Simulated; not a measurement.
¹⁷O fingerprints of the forms of WO3

The numbers come from a DFT calculation (PBE, plane waves and PAW, scalar-relativistic, 420 eV cutoff). Q(¹⁷O) = -25.58 mb, I = 5/2. The cells come from the Materials Project (computed, not necessarily observed phases), with the atoms as given or relaxed (PBE, cell held). Calculated pressures reach 4 GPa in size in them. Spin–orbit coupling is left out, which moves gradients at and beside heavy atoms (W) by some per cent and at some sites by far more.

Task: A calculated ¹⁷O parameter set reads: |C_Q| = 1.72 MHz, η = 0.22 (share 33 %); |C_Q| = 2.70 MHz, η = 0.16 (share 67 %). Which structure does it belong to?
A. P-42_1m, 16 atoms in the cell run; O sites: (1) 2 W at 1.78–2.12 Å, angle 172°. (2) 2 W at 1.82–2.01 Å, angle 180°.
B. Pnma, 16 atoms in the cell run; O sites: (1) 2 W at 1.91 Å, angle 158°. (2) 2 W at 1.90 Å, angle 157°.
C. P4/ncc, 16 atoms in the cell run; O sites: (1) 2 W at 1.90 Å, angle 158°. (2) 2 W at 1.76–2.19 Å, angle 180°.

Result: A. WO3 in P-42_1m gives |C_Q| = 1.72 MHz, η = 0.22 (share 33 %); |C_Q| = 2.70 MHz, η = 0.16 (share 67 %); there O has 2 W at 1.78–2.12 Å, angle 172° or 2 W at 1.82–2.01 Å, angle 180°. WO3 in P4/ncc gives |C_Q| = 1.06 MHz, η = 0.00 (share 33 %); |C_Q| = 2.82 MHz, η = 0.47 (share 67 %); there O has 2 W at 1.76–2.19 Å, angle 180° or 2 W at 1.90 Å, angle 158°. WO3 in Pnma gives |C_Q| = 1.72 MHz, η = 0.02 (share 33 %); |C_Q| = 1.74 MHz, η = 0.06 (share 67 %); there O has 2 W at 1.90 Å, angle 157° or 2 W at 1.91 Å, angle 158°.

Time and hardware: 3 timed runs behind this (inputs of 16 atoms) needed 21 to 72 s of wall time each, on one thread of various Arm Neoverse processors. Launch command of the longest: `dft run input.yaml --threads 1 --pin off --max-ram 3072MiB --backend cpu --events-out ev --progress --plain --runs-dir out`. The hosts were shared, and the program was a development build.
